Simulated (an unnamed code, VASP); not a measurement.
**Two plane-wave programs on CuAu3**

The input INCAR:

```
ALGO = Normal
EDIFF = 1E-7
ENCUT = 520
GGA = PE
ISIF = 2
ISMEAR = -1
LASPH = T
LCHARG = F
LREAL = F
LWAVE = F
NBANDS = 30
NELM = 100
PREC = Accurate
SIGMA = 0.05
```

Contents of KPOINTS:

```
k-points
0
Gamma
  7 7 7
```

POSCAR

```
CuAu3
1.0
    3.9262096223      0.0000000000      0.0000000000
    0.0000000000      3.9262096223      0.0000000000
    0.0000000000      0.0000000000      3.9262096223
Au Cu
3 1
Direct
    0.5000000000      0.5000000000      0.0000000000
    0.5000000000      0.0000000000      0.5000000000
    0.0000000000      0.5000000000      0.5000000000
    0.0000000000      0.0000000000      0.0000000000
```

input.yaml

```yaml
crystal:
  lattice:
    - [3.9262096223, 0.0, 0.0]
    - [0.0, 3.9262096223, 0.0]
    - [0.0, 0.0, 3.9262096223]
  atoms:
    - { symbol: Au, position: [0.5, 0.5, 0.0] }
    - { symbol: Au, position: [0.5, 0.0, 0.5] }
    - { symbol: Au, position: [0.0, 0.5, 0.5] }
    - { symbol: Cu, position: [0.0, 0.0, 0.0] }
hamiltonian:
  xc: pbe
  pseudopotentials: { kind: paw }
kpoints:
  mp_grid: { grid: [7, 7, 7] }
scf:
  occupations: { method: fermi_dirac, width: 0.05 }
output:
  forces: true
  stress: true
  eigenvalues: true
  write_density: true
  write_potential: true
  elf: true
  volumetric_format: npy
```

Change from the starting cell: volume scaled by 0.96.

Alike in both runs: task single point; functional PBE; k mesh 7 × 7 × 7; occupations fermi-dirac, width 0.05 eV; no spin polarisation.

|  | VASP | unnamed code |
| --- | --- | --- |
| version | VASP 6.6.1 | unnamed code |
| potentials or method | VASP PAW PBE potentials, release 64 (Au, Cu) | unnamed-code PAW |
| plane-wave cutoff (eV) | 520 | 420 |
| valence electrons in the cell | 44 | 76 |

|  | VASP | unnamed code | unnamed code less VASP |
| --- | --- | --- | --- |
| gap on the k mesh at the Fermi level (eV) | none | none | - |
| pressure (GPa) | 15.9 | 16.2 | +0.26 |

A gap of «none» marks a metal or a gap that the smearing closes. The two sets of potentials don't hold the same shells in valence.

The runs have no spin-orbit coupling, so splittings on Au are missing.

How long it took:

|  | VASP | unnamed code |
| --- | --- | --- |
| wall time | not given | 2 s |
| run on | 1 core | 2 threads |
| processor | Intel Xeon Platinum 8488C (Sapphire Rapids) | Arm Neoverse V2 |
| launch command | `mpirun -np 1 vasp_std > vasp.out` | `dft run input.yaml --threads 2 --pin off --max-ram 5120MiB --backend cpu --events-out ev --progress --plain --runs-dir out` |

Each run was timed once on a shared host, so it is rough. A run may also have computed things that aren't shown. The unnamed code was a development build.
